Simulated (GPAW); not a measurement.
GdBi in GPAW: convergence with plane-wave cutoff (eV)

Input of the first run (plane-wave cutoff (eV) 300); the others differ in this setting and in those tied to it:

File run.py:

```python
from ase import Atoms
from ase.dft.bandgap import bandgap
from ase.io import write
from ase.units import GPa
from gpaw import GPAW, PW

atoms = Atoms(['Bi', 'Gd'],
              cell=[[0.0, 3.1941487437, 3.1941487437],
                    [3.1941487437, 0.0, 3.1941487437],
                    [3.1941487437, 3.1941487437, 0.0]],
              scaled_positions=[[0.5, 0.5, 0.5],
                                [0.0, 0.0, 0.0]],
              pbc=True)
atoms.set_initial_magnetic_moments([0.0, 7.0])

calc = GPAW(mode=PW(300),
            xc='PBE',
            kpts={'size': (6, 6, 6), 'gamma': True},
            occupations={'name': 'fermi-dirac', 'width': 0.05},
            nbands=31,
            convergence={'density': 1e-05, 'energy': 1e-05},
            maxiter=100,
            txt='gpaw.txt')
atoms.calc = calc
energy = atoms.get_potential_energy()
forces = atoms.get_forces()
stress = atoms.get_stress()
calc.write('gs.gpw')
write('result.traj', atoms)
print(f'Energy: {energy:.6f} eV')
print('Forces (eV/A):')
print(forces.round(4))
print('Stress (GPa):', (stress / GPa).round(3))
print('Moments:', calc.get_magnetic_moments().round(3))
print('Fermi level:', round(calc.get_fermi_level(), 4), 'eV')
print(f'Gap: {bandgap(calc)[0]:.4f} eV, direct: {bandgap(calc, direct=True)[0]:.4f} eV')
```

Potentials or basis: GPAW PAW data sets (gpaw-data 1.2.1), pw.

Run with:

```bash
$ OMP_NUM_THREADS=1 python run.py
```

The cell is a database's computed one.

Hardware: 1 thread of Arm Neoverse V1, with other jobs on the host.

**Question.** The values tried are 300, 350, 400, 500, 600, 700, 800, 1000, 1200, loosest first. From which on does the pressure stay within 0.1 GPa of the tightest run that finished?

**Answer.** From 800 on.

| plane-wave cutoff (eV) | energy less the tightest run, at zero smearing (meV/atom) | pressure (GPa) | largest site moment (μB) | SCF cycles | CPU time (s) | peak memory (GiB) |
| --- | --- | --- | --- | --- | --- | --- |
| 300 | 432.91 | -5.43 | 6.82 | 18 | 36 | 0.17 |
| 350 | 214.28 | -3.25 | 6.83 | 18 | 39 | 0.17 |
| 400 | 98.14 | -1.79 | 6.83 | 19 | 61 | 0.18 |
| 500 | 20.64 | 0.08 | 6.83 | 19 | 75 | 0.2 |
| 600 | 15.26 | 0.30 | 6.83 | 19 | 100 | 0.23 |
| 700 | 7.65 | 0.21 | 6.83 | 19 | 120 | 0.25 |
| 800 | 2.87 | 0.35 | 6.83 | 19 | 140 | 0.28 |
| 1000 | 1.43 | 0.35 | 6.83 | 19 | 220 | 0.35 |
| 1200 | 0.00 | 0.40 | 6.83 | 19 | 280 | 0.44 |

Against the tightest run, the largest site moment stays within 0.02 μB from 300 on. Not settled before the last step: the energy (to 1 meV/atom). The tightest run that finished is the yardstick and may itself not be fully converged.

Caveat, for the tightest run too: one-centre terms of the f shell are cut off; spin-orbit coupling is left out, which moves the levels of the heavy elements; without U or exact exchange the f levels are misplaced, which can shift volumes. The state reached can hang on the start; a lower one may exist.
